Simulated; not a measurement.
## Y in place of Sc: ScB2 and YB2

Computed with DFT PBE, scalar-relativistic, plane waves, PAW. Settings: cutoff 420 eV, Γ-centred meshes spaced at most about 0.3 Å⁻¹, and about 0.25 Å⁻¹ or finer for metals (2π included), Gaussian smearing. No spin polarisation.

Formation energies are uncorrected and refer to the elements' standard structures at the same level.

ScB2 in the AlB2 type (P6/mmm (No. 191); COD) has a = 3.142 Å, c = 3.524 Å, 10.05 Å³/atom, shortest distance 1.81 Å (B–B), formation energy -0.84 eV/atom, no gap on its mesh:

```
Sc B
1.0
     3.14242    0.00000    0.00000
    -1.57121    2.72142    0.00000
     0.00000    0.00000    3.52383
Sc B
1 2
Direct
  0.00000 0.00000 0.00000
  0.33333 0.66667 0.50000
  0.66667 0.33333 0.50000
```

Problem. Predict cell, gap and energy of YB2 in the same type.

Solution. YB2 (COD) has a = 3.295 Å, c = 3.860 Å, 12.10 Å³/atom, shortest distance 1.90 Å (B–B), formation energy -0.58 eV/atom, no gap on its mesh. The volume per atom changes by +20.4 % and the formation energy by +0.26 eV/atom (from unrounded values). The covalent radius goes from 1.70 Å (Sc) to 1.90 Å (Y), a change of +0.20 Å, and the nearest contact of that site goes from 2.53 Å (Sc–B) to 2.71 Å (Y–B); the electronegativity goes from 1.36 to 1.22.

```
Y B
1.0
     3.29494    0.00000    0.00000
    -1.64747    2.85350    0.00000
     0.00000    0.00000    3.85955
Y B
1 2
Direct
  0.00000 0.00000 0.00000
  0.33333 0.66667 0.50000
  0.66667 0.33333 0.50000
```

A negative formation energy doesn't yet make a cell stable against other compositions.
